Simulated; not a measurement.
**ZnO (wurtzite type): Wannier runs under varied settings**

Which of these Wannier inputs for ZnO (wurtzite type) end well? Each is run as it stands.

Computed with an electronic-structure code (plane waves, PAW; the settings change from run to run, as each input shows, unless a step's input says otherwise).

2 further runs of the same task are left out: 2 that didn't finish.

**Experimental background.**

X-ray diffraction at room temperature gives a = 3.2488 ± 0.0004 Å and c = 5.2024 ± 0.0006 Å for a sputtered film on Al₂O₃ (0001) annealed at 800 °C, with a residual strain of −0.09 % [5]. Rietveld refinement of an undoped polycrystalline pellet gives a cell volume of 47.66 Å³ [8], slightly larger than the film's constants imply.

Zn K-edge EXAFS on powder from an ammonium zincate bath places three oxygen neighbours at 1.969 ± 0.006 Å and splits the Zn–Zn shell into distances of 3.137 ± 0.007 and 3.253 ± 0.004 Å [4]. The longer one agrees with a from diffraction. The shorter is doubtful, since the lattice constants put that shell near 3.2 Å.

Raman spectra were taken at room temperature on Sb-doped epitaxial films with a very small Mg signal. E₂(low) lies at 98.65 ± 0.04, 99.31 ± 0.02 and 99.67 ± 0.04 cm⁻¹ on a-, c- and r-plane sapphire, and E₂(high) at 437.47 ± 0.14, 438.51 ± 0.07 and 441.73 ± 0.12 cm⁻¹ in the same order [2]. The last value is unusually high against those of the other two films, perhaps through strain in this a-oriented film, and is a poor reference for the unstrained crystal.

Polarized photoluminescence of a bulk substrate in a helium cryostat resolves the n = 1 exciton-polaritons. The A(Γ₁) transverse line is at 3.37504 eV; the transverse and longitudinal energies are 3.37538 and 3.37735 eV for A(Γ₅), 3.3815 and 3.3917 eV for B(Γ₅), and 3.4213 and 3.4323 eV for C(Γ₁) [3]. The transverse C line overlaps with the n = 2 state of A, so its position is less certain. These are exciton energies: the corresponding band gaps lie higher by the binding energy, about 60 meV.

In other photoluminescence work, the free-exciton line of hydrothermal crystals is at 3.374 eV at 123 K [7]. That is unexpectedly close to the helium-temperature A line, as warming to 123 K normally lowers it by several meV. An undoped reference sample emits at 3.34 eV at room temperature, a peak attributed to free excitons [6]; the usual free-exciton energy there is somewhat lower, roughly 3.3 eV. Replicas in a single crystal and an epitaxial film are spaced by 66 ± 15 meV on average [1], compatible with the usual LO phonon energy of 72 meV.

Under uniaxial pressure along c, the transverse A(Γ₅) and B(Γ₅) lines rise by 20.4 ± 0.3 and 21.7 ± 0.4 meV/GPa, and the longitudinal C(Γ₁) line by 13.5 ± 0.5 meV/GPa [3]. Hydrostatic coefficients quoted from earlier work are 24.7, 25.3 and 26.8 meV/GPa for the A, B and C gaps [3].

X-ray photoemission from a ⟨0001⟩ crystal, referenced to C 1s at 284.80 eV, gives Zn 2p₃/₂ at 1020.70 eV and Zn 2p₁/₂ at 1043.78 eV; the lattice-oxygen O 1s component is at 529.86 ± 0.12 eV across three crystal orientations [7]. The Zn 2p splitting of 23.08 eV matches the 23.1 eV found for an undoped film [9].

SQUID magnetometry finds the undoped pellet diamagnetic at 3 and 300 K [8].

Sources

[1] "Revealing the Competing Contributions of Charge Carriers, Excitons, and Defects to the Non-Equilibrium Optical Properties of ZnO" (2018, arXiv:1811.04499)
[2] "Polar and Non-Polar Zn1−xMgxO:Sb Grown by MBE" (2022, doi:10.3390/ma15238409)
[3] "Effects of strain on the valence band structure and exciton-polariton energies in ZnO" (2013, arXiv:1312.0529)
[4] "Effect of [OH-] linkages on luminescent properties of ZnO nanoparticles" (2011, arXiv:1109.1625)
[5] "New Insights into the Role of Weak Electron–Phonon Coupling in Nanostructured ZnO Thin Films" (2018, doi:10.3390/nano8080632)
[6] "Structural and Optical Characteristics of Highly UV-Blue Luminescent ZnNiO Nanoparticles Prepared by Sol–Gel Method" (2020, doi:10.3390/ma13040879)
[7] "Orientation-Mediated Luminescence Enhancement and Spin-Orbit Coupling in ZnO Single Crystals" (2022, doi:10.3390/nano12132192)
[8] "d0 Ferromagnetism in Li-doped ZnO Compounds" (2020, arXiv:2011.13713)
[9] "Growth of transparent Zn1-xSrxO films by facile wet chemical method: Effect of Sr doping on the structural, optical and sensing properties" (2017, arXiv:1708.09582)

The runs below aren't set against these values.

### 1 Starting point

It takes space group P6_3mc (No. 186, hexagonal). Conventional cell: a = 3.235 Å, b = 3.235 Å, c = 5.211 Å, α = 90.00°, β = 90.00°, γ = 120.00°. Zn (site symmetry 3m) is surrounded by 4 O at 1.97 to 1.98 Å. Around O (site symmetry 3m) lie 4 Zn at 1.97 to 1.98 Å.

Coordinates:

```xyz
4
Lattice="3.2353 0.0000 0.0000 -1.6177 2.8019 0.0000 0.0000 0.0000 5.2110" Properties=species:S:1:pos:R:3 pbc="T T T"
Zn    0.0000    1.8679   -0.0122
Zn    1.6177    0.9340    2.5932
O     0.0000    1.8679    1.9663
O     1.6177    0.9340    4.5718
```

The cell was relaxed beforehand with r2SCAN; those runs aren't shown.

### 2 Input 1

input.yaml reads:

```yaml
crystal:
  lattice:
    - [3.2353408641, 1.0e-10, 0.0]
    - [-1.6176704321, 2.8018873782, 0.0]
    - [0.0, 0.0, 5.2109518316]
  atoms:
    - { symbol: Zn, position: [0.3333333333, 0.6666666667, -0.0023477534] }
    - { symbol: Zn, position: [0.6666666667, 0.3333333333, 0.4976522466] }
    - { symbol: O, position: [0.3333333333, 0.6666666667, 0.3773477534] }
    - { symbol: O, position: [0.6666666667, 0.3333333333, 0.8773477534] }
kpoints:
  mp_grid: { grid: [9, 9, 4] }
  band_path:
    path:
      - [[0.0, 0.0, 0.0], [0.5, 3.269960524431e-17, 0.0], [0.3333333333333, 0.3333333333333, 0.0], [0.0, 0.0, 0.0], [0.0, 0.0, 0.5], [0.5, 3.269960524431e-17, 0.5], [0.3333333333333, 0.3333333333333, 0.5], [0.0, 0.0, 0.5]]
      - [[0.5, 3.269960524431e-17, 0.5], [0.5, 3.269960524431e-17, 0.0]]
      - [[0.3333333333333, 0.3333333333333, 0.5], [0.3333333333333, 0.3333333333333, 0.0]]
    npoints: 10
hamiltonian:
  xc: pbe
scf:
  occupations: { method: fixed }
  n_extra_bands: 16
output:
  forces: false
  stress: false
  eigenvalues: true
  wannier:
    kmesh: [6, 6, 4]
    projections: [{ species: Zn, l: d, shell: 3 }, { species: O, l: p, shell: 2 }]
    minimise: true
    write_hr: true
    conv_tol: 1.0e-08
    max_iter: 3000
    disentanglement: { window: [-2.66, 17.15], frozen_window: [1.34, 9.15] }
```

Started as:

```console
> dft run input.yaml --threads 4 --pin off --max-ram 3686MiB --backend cpu --events-out ev --progress --plain --runs-dir out
```

What it wrote:

```text
Warning: RAYON_NUM_THREADS=4 ignored (pool sized by the plan → 4); use --threads N
scf.n_extra_bands = 16 over 18 filled bands (N_el = 36.0): the run solves 34 bands
Engine: dft, aarch64-unknown-linux-gnu
Pseudopotentials: kind: paw
Pseudopotential: Zn, paw, valence charge 12, recommended cutoff 420 eV (normal), Zn.paw
Pseudopotential: O, paw, valence charge 6, recommended cutoff 420 eV (normal), O.paw
Functional definition: PBE
  parameter kappa = 0.804
  parameter beta = 0.06672455060314922
  exchange = pbe_x(kappa = kappa, mu = beta*pi^2/3)
  correlation = pbe_c(beta = beta)
Crystal: 4 atoms, lattice volume = 47.238 Å³
Basis set: ecut = 420 eV, 941 PW (Γ)
Bands: 34, of which v1, the nominal top of the filled ones, is band 18 counted from 1 (17 counted from 0)
Symmetry: 12 space group operations
Space group: P63mc (ITA 186), of the structure as read, at distance tolerance 3.6e-5 Å
k-points: 36 of 324 (time reversal used)
Non-local potential: Zn, projectors of the file, l = 0: 2, l = 1: 2, l = 2: 3, l = 3: 1
Non-local potential: O, projectors of the file, l = 0: 2, l = 1: 2, l = 2: 1
PAW form: soft (Blöchl's): semilocal exchange-correlation on the pseudo side does not see the compensation charge
PAW one-centre angular grid: Zn, 590 points (default); XC on 64 Gauss nodes
PAW one-centre angular grid: O, 110 points (default); XC on 64 Gauss nodes
Initial density: superposition of atomic densities (neutral atoms: chi_scale 0, normalization atom), corrected by the library's trained network
Initial wavefunctions: pseudopotential atomic-orbital guess
Functional: x = pbe(κ = 0.804, μ = 0.2195149727645171), c = pbe(β = 0.06672455060314922)
SCF iter   1: F=—  HF=-7773.653859 eV  |F-HF|=—  |Δ(HF+E_count)|=         —  Δρ=6.84e-4  dr2=6.83e-5  ethr=1.77e-3  ⟨swp⟩=5.1  Hψ=4457  notcnv=0  defer=493
preconditioner: auto → Resta (q_TF=auto, 2.608 Å⁻¹)  ε∞=3.4  [insulator: Δε(μ)=0.810 eV  Ē_g=21.139 eV  n_scr=22 (ndim 8)  ℏωp=32.4 eV  f_vac=0.033  ε∞_Penn≈3.4]
SCF iter   2: F=—  HF=-7773.654978 eV  |F-HF|=—  |Δ(HF+E_count)|=   1.12e-3  Δρ=4.19e-4  dr2=2.62e-5  ethr=1.90e-7  ⟨swp⟩=3.1  Hψ=2572  notcnv=0  defer=502
SCF iter   3: F=—  HF=-7773.655045 eV  |F-HF|=—  |Δ(HF+E_count)|=   6.72e-5  Δρ=2.44e-4  dr2=1.10e-5  ethr=7.27e-8  ⟨swp⟩=2.0  Hψ=1508  notcnv=0  defer=502
SCF iter   4: F=—  HF=-7773.655097 eV  |F-HF|=—  |Δ(HF+E_count)|=   5.15e-5  Δρ=8.75e-5  dr2=2.46e-6  ethr=3.05e-8  ⟨swp⟩=2.0  Hψ=1596  notcnv=0  defer=502
SCF iter   5: F=—  HF=-7773.655098 eV  |F-HF|=—  |Δ(HF+E_count)|=   1.26e-6  Δρ=2.16e-5  dr2=1.29e-7  ethr=6.82e-9  ⟨swp⟩=2.0  Hψ=1477  notcnv=0  defer=502
SCF iter   6: F=-7773.655098 eV  HF=-7773.655098 eV  |F-HF|=6.78e-8  |Δ(HF+E_count)|=   6.78e-8  Δρ=1.06e-5  dr2=3.61e-8  ethr=2.78e-10  ⟨swp⟩=9.8  Hψ=6867  notcnv=0
SCF 1 converged in 6 iterations: F = -7773.655098 eV  dr2 = 3.61e-8
NSCF: frozen V_eff on 93 k-points
NSCF: frozen V_eff on 24 k-points
the Wannier pass solved 24 of the 144 points of its mesh, and has the states at the others by symmetry: states obtained by the crystal's operations at points that were solved too leave a residual of 2.80e-13 eV (read by the count's bands and the next), within 6.67e-6 eV
SCF converged after 6 iterations
Free energy (F): -7773.655098 eV
Harris-Foulkes:  -7773.655098 eV  (|F-HF|=6.78e-8)
Internal energy: -7773.655098 eV  (E = F + TS)
E sigma→0 (E₀):  -7773.655098 eV
Fermi energy:    7.343493 eV
--- Per-component energies (eV) ---
  E_band       = 68.841604
  E_kinetic    = 612.400341
  E_local      = -3991.619634  (includes V_loc(G=0)·N_el)
  E_nonlocal   = 1335.456634
  E_hartree    = 1641.067379
  E_xc         = -420.214242
  E_vxc        = -290.212805  (∫ρ·V_xc dr)
  E_paw        = -3980.485486  (= ΣΔE_a)
  E_vpaw       = -879.320947  (= ΣTr[D̂ρ^β])
  E_aug_tail   = 0.004192  (compensation charges beyond the density's cutoff)
  E_ewald      = -2970.264283
  E_smearing   = -0.000000  (= −TS)
  E_closure    = 0.000000  (closes the sum)
  Σ components = -7773.655098   (vs F -7773.655098, Δ=0.00e0)
--- Band table (eV; the first three rows and the last of 36) ---
  k-point 0: bands = ["-10.7978", "-10.0615", "1.5980", "1.5980", "1.6515", "1.6607", "1.7919", "1.7919", "2.7999", "2.7999", "3.0130", "3.0130", "3.2925", "6.5434", "6.5434", "7.2509", "7.3435", "7.3435", "8.1515", "12.6094", "15.5776", "20.3009", "20.3009", "21.4064", "21.5680", "21.5680", "23.9123", "25.5836", "25.5836", "27.2409", "27.2409", "27.3295", "28.6735", "30.5883"]
  k-point 1: bands = ["-10.6952", "-10.1748", "1.4664", "1.5439", "1.6141", "1.6141", "1.7500", "1.7500", "2.8417", "2.8417", "2.9937", "2.9937", "3.9177", "6.3045", "6.6628", "6.6628", "7.2287", "7.2287", "9.2850", "12.0872", "16.0561", "19.6789", "20.3227", "20.3227", "21.1704", "21.1704", "24.5615", "26.2241", "26.2241", "26.8461", "27.8704", "27.8704", "30.6919", "30.8203"]
  k-point 2: bands = ["-10.4403", "-10.4403", "1.3893", "1.3893", "1.6694", "1.6694", "1.6694", "1.6694", "2.9286", "2.9286", "2.9286", "2.9286", "5.0919", "5.0919", "6.9477", "6.9477", "6.9477", "6.9477", "10.8210", "10.8210", "17.4544", "17.4544", "20.5821", "20.5821", "20.5821", "20.5821", "25.6289", "25.6289", "27.6122", "27.6122", "27.6122", "27.6122", "31.9796", "31.9796"]
  k-point 35: bands = ["-9.9207", "-9.9207", "1.5767", "1.5767", "1.8093", "1.8093", "2.3706", "2.3706", "2.8059", "2.8059", "3.3360", "3.3360", "3.6163", "3.6163", "4.6307", "4.6307", "6.0844", "6.0844", "15.3760", "15.3760", "15.3848", "15.3848", "16.2325", "16.2325", "23.0444", "23.0444", "23.4001", "23.4001", "26.8798", "26.8798", "31.1408", "31.1408", "33.2851", "33.2851"]
WARN: one of the run's output files is refused, and neither it nor the files that depend on it are written in full: <dir> frozen window holds 17 > num_wann = 16 bands at ik = 0 (ik counts from 0, the k-points of the .win, .mmn and .eig files from 1)
Error: frozen window holds 17 > num_wann = 16 bands at ik = 0 (ik counts from 0, the k-points of the .win, .mmn and .eig files from 1)
```

It took 8.5 s on 4 threads of Arm Neoverse N1, shared host; peak memory 0.38 GiB.

**Diagnosis.** The run stopped with an error. The frozen window holds more states than there are functions. Fix: project on all shells that make up the frozen bands, or narrow the frozen window.

### 3 Input 2

Changes to input.yaml since step 2:

```diff
@@ -22,3 +22,3 @@
   occupations: { method: fixed }
-  n_extra_bands: 16
+  n_extra_bands: 6
 output:
@@ -29,3 +29,3 @@
     kmesh: [6, 6, 4]
-    projections: [{ species: Zn, l: d, shell: 3 }, { species: O, l: p, shell: 2 }]
+    projections: []
     minimise: true
@@ -33,3 +33,2 @@
     conv_tol: 1.0e-08
-    max_iter: 3000
-    disentanglement: { window: [-2.66, 17.15], frozen_window: [1.34, 9.15] }
+    max_iter: 1000
```

Started as:

```console
> dft run input.yaml --threads 4 --pin off --max-ram 3686MiB --backend cpu --events-out ev --progress --plain --runs-dir out
```

What it wrote:

```text
Error: invalid value for `output.wannier.projections`: must list at least one trial orbital
```

Wall time 0.07 s (4 threads of Arm Neoverse N1, shared host); peak memory 0.084 GiB.

Diagnosis: Refused before any calculation. No trial orbital is listed. To mend it, list the trial orbitals.

### 4 Input 3

Changes to input.yaml since step 3:

```diff
@@ -22,3 +22,3 @@
   occupations: { method: fixed }
-  n_extra_bands: 6
+  n_extra_bands: 10
 output:
@@ -29,3 +29,3 @@
     kmesh: [6, 6, 4]
-    projections: []
+    projections: [{ species: Zn, l: d, shell: 3 }]
     minimise: true
@@ -34 +34,2 @@
     max_iter: 1000
+    disentanglement: { window: [-21.44, 16.29], frozen_window: [5.15, 11.43] }
```

Started as:

```console
> dft run input.yaml --threads 4 --pin off --max-ram 3686MiB --backend cpu --events-out ev --progress --plain --runs-dir out
```

What it wrote:

```text
Warning: RAYON_NUM_THREADS=4 ignored (pool sized by the plan → 4); use --threads N
scf.n_extra_bands = 10 over 18 filled bands (N_el = 36.0): the run solves 28 bands
Engine: dft, aarch64-unknown-linux-gnu
Pseudopotentials: kind: paw
Pseudopotential: Zn, paw, valence charge 12, recommended cutoff 420 eV (normal), Zn.paw
Pseudopotential: O, paw, valence charge 6, recommended cutoff 420 eV (normal), O.paw
Functional definition: PBE
  parameter kappa = 0.804
  parameter beta = 0.06672455060314922
  exchange = pbe_x(kappa = kappa, mu = beta*pi^2/3)
  correlation = pbe_c(beta = beta)
Crystal: 4 atoms, lattice volume = 47.238 Å³
Basis set: ecut = 420 eV, 941 PW (Γ)
Bands: 28, of which v1, the nominal top of the filled ones, is band 18 counted from 1 (17 counted from 0)
Symmetry: 12 space group operations
Space group: P63mc (ITA 186), of the structure as read, at distance tolerance 3.6e-5 Å
k-points: 36 of 324 (time reversal used)
Non-local potential: Zn, projectors of the file, l = 0: 2, l = 1: 2, l = 2: 3, l = 3: 1
Non-local potential: O, projectors of the file, l = 0: 2, l = 1: 2, l = 2: 1
PAW form: soft (Blöchl's): semilocal exchange-correlation on the pseudo side does not see the compensation charge
PAW one-centre angular grid: Zn, 590 points (default); XC on 64 Gauss nodes
PAW one-centre angular grid: O, 110 points (default); XC on 64 Gauss nodes
Initial density: superposition of atomic densities (neutral atoms: chi_scale 0, normalization atom), corrected by the library's trained network
Initial wavefunctions: pseudopotential atomic-orbital guess
Functional: x = pbe(κ = 0.804, μ = 0.2195149727645171), c = pbe(β = 0.06672455060314922)
SCF iter   1: F=—  HF=-7773.654067 eV  |F-HF|=—  |Δ(HF+E_count)|=         —  Δρ=6.85e-4  dr2=6.94e-5  ethr=1.77e-3  ⟨swp⟩=5.3  Hψ=3878  notcnv=0  defer=280
preconditioner: auto → Resta (q_TF=auto, 2.608 Å⁻¹)  ε∞=4.7  [insulator: Δε(μ)=0.810 eV  Ē_g=16.785 eV  n_scr=22 (ndim 8)  ℏωp=32.4 eV  f_vac=0.033  ε∞_Penn≈4.7]
SCF iter   2: F=—  HF=-7773.654974 eV  |F-HF|=—  |Δ(HF+E_count)|=   9.07e-4  Δρ=4.04e-4  dr2=2.45e-5  ethr=1.93e-7  ⟨swp⟩=3.0  Hψ=2315  notcnv=0  defer=286
SCF iter   3: F=—  HF=-7773.655053 eV  |F-HF|=—  |Δ(HF+E_count)|=   7.94e-5  Δρ=2.30e-4  dr2=1.05e-5  ethr=6.81e-8  ⟨swp⟩=2.0  Hψ=1496  notcnv=0  defer=286
SCF iter   4: F=—  HF=-7773.655092 eV  |F-HF|=—  |Δ(HF+E_count)|=   3.85e-5  Δρ=9.78e-5  dr2=2.21e-6  ethr=2.91e-8  ⟨swp⟩=2.0  Hψ=1478  notcnv=0  defer=286
SCF iter   5: F=—  HF=-7773.655098 eV  |F-HF|=—  |Δ(HF+E_count)|=   6.14e-6  Δρ=2.48e-5  dr2=1.92e-7  ethr=6.14e-9  ⟨swp⟩=2.0  Hψ=1496  notcnv=0  defer=286
SCF iter   6: F=-7773.655098 eV  HF=-7773.655098 eV  |F-HF|=5.84e-8  |Δ(HF+E_count)|=   3.48e-7  Δρ=1.11e-5  dr2=4.30e-8  ethr=2.78e-10  ⟨swp⟩=7.9  Hψ=5001  notcnv=0
SCF 1 converged in 6 iterations: F = -7773.655098 eV  dr2 = 4.30e-8
NSCF: frozen V_eff on 93 k-points
NSCF: frozen V_eff on 24 k-points
the Wannier pass solved 24 of the 144 points of its mesh, and has the states at the others by symmetry: states obtained by the crystal's operations at points that were solved too leave a residual of 4.31e-13 eV (read by the count's bands and the next), within 6.67e-6 eV
SCF converged after 6 iterations
Free energy (F): -7773.655098 eV
Harris-Foulkes:  -7773.655098 eV  (|F-HF|=5.84e-8)
Internal energy: -7773.655098 eV  (E = F + TS)
E sigma→0 (E₀):  -7773.655098 eV
Fermi energy:    7.343475 eV
--- Per-component energies (eV) ---
  E_band       = 68.841261
  E_kinetic    = 612.400527
  E_local      = -3991.620085  (includes V_loc(G=0)·N_el)
  E_nonlocal   = 1335.456641
  E_hartree    = 1641.067633
  E_xc         = -420.214259
  E_vxc        = -290.212826  (∫ρ·V_xc dr)
  E_paw        = -3980.485464  (= ΣΔE_a)
  E_vpaw       = -879.320252  (= ΣTr[D̂ρ^β])
  E_aug_tail   = 0.004192  (compensation charges beyond the density's cutoff)
  E_ewald      = -2970.264283
  E_smearing   = -0.000000  (= −TS)
  E_closure    = -0.000000  (closes the sum)
  Σ components = -7773.655098   (vs F -7773.655098, Δ=0.00e0)
--- Band table (eV; the first three rows and the last of 36) ---
  k-point 0: bands = ["-10.7978", "-10.0616", "1.5980", "1.5980", "1.6515", "1.6607", "1.7919", "1.7919", "2.7999", "2.7999", "3.0130", "3.0130", "3.2925", "6.5434", "6.5434", "7.2509", "7.3435", "7.3435", "8.1515", "12.6094", "15.5776", "20.3008", "20.3008", "21.4064", "21.5680", "21.5680", "23.9122", "25.5836"]
  k-point 1: bands = ["-10.6952", "-10.1748", "1.4664", "1.5439", "1.6141", "1.6141", "1.7500", "1.7500", "2.8417", "2.8417", "2.9937", "2.9937", "3.9177", "6.3045", "6.6627", "6.6627", "7.2287", "7.2287", "9.2849", "12.0872", "16.0561", "19.6789", "20.3227", "20.3227", "21.1704", "21.1704", "24.5615", "26.2241"]
  k-point 2: bands = ["-10.4403", "-10.4403", "1.3893", "1.3893", "1.6694", "1.6694", "1.6694", "1.6694", "2.9286", "2.9286", "2.9286", "2.9286", "5.0919", "5.0919", "6.9477", "6.9477", "6.9477", "6.9477", "10.8210", "10.8210", "17.4544", "17.4544", "20.5821", "20.5821", "20.5821", "20.5821", "25.6289", "25.6289"]
  k-point 35: bands = ["-9.9207", "-9.9207", "1.5767", "1.5767", "1.8092", "1.8092", "2.3706", "2.3706", "2.8059", "2.8059", "3.3360", "3.3360", "3.6163", "3.6163", "4.6307", "4.6307", "6.0844", "6.0844", "15.3760", "15.3760", "15.3848", "15.3848", "16.2325", "16.2325", "23.0444", "23.0444", "23.4001", "23.4001"]
Error: a combination of the trial orbitals is all but absent from the optimal subspace at ik = 0: its weight there is 2.2e-15 of the largest combination's or less, which the computation cannot tell from zero, so that the projections give no starting gauge (the trial orbitals are those of output.wannier.projections, and ik = 0 is k-point 1 of the .win and .amn files); move output.wannier.disentanglement.frozen_window, whose bands are always kept in the subspace
```

It took 36 s on 4 threads of Arm Neoverse N1, shared host; peak memory 0.37 GiB.

**Diagnosis.** The run stopped with an error. Some combination of the trial orbitals has almost no weight, at one k point, in the states chosen from the window. To mend it, choose trial orbitals that match the bands, or move the windows as the message advises.

### 5 Summary

| input | settings | ended | fault | time |
| --- | --- | --- | --- | --- |
| 1 | PBE, 16 functions, 6×6×4, window -2.66 to 17.15 eV, frozen 1.34 to 9.15 eV | stopped by an error | the frozen window holds more states than there are functions | 8.5 s |
| 2 | PBE, 0 functions, 6×6×4 | refused | no trial orbital is listed | 0.07 s |
| 3 | PBE, 10 functions, 6×6×4, window -21.44 to 16.29 eV, frozen 5.15 to 11.43 eV | stopped by an error | some combination of the trial orbitals has almost no weight, at one k point, in the states chosen from the window | 36 s |

2 stopped by an error, 1 refused. No run passed without a fault or warning, so no result is quoted.
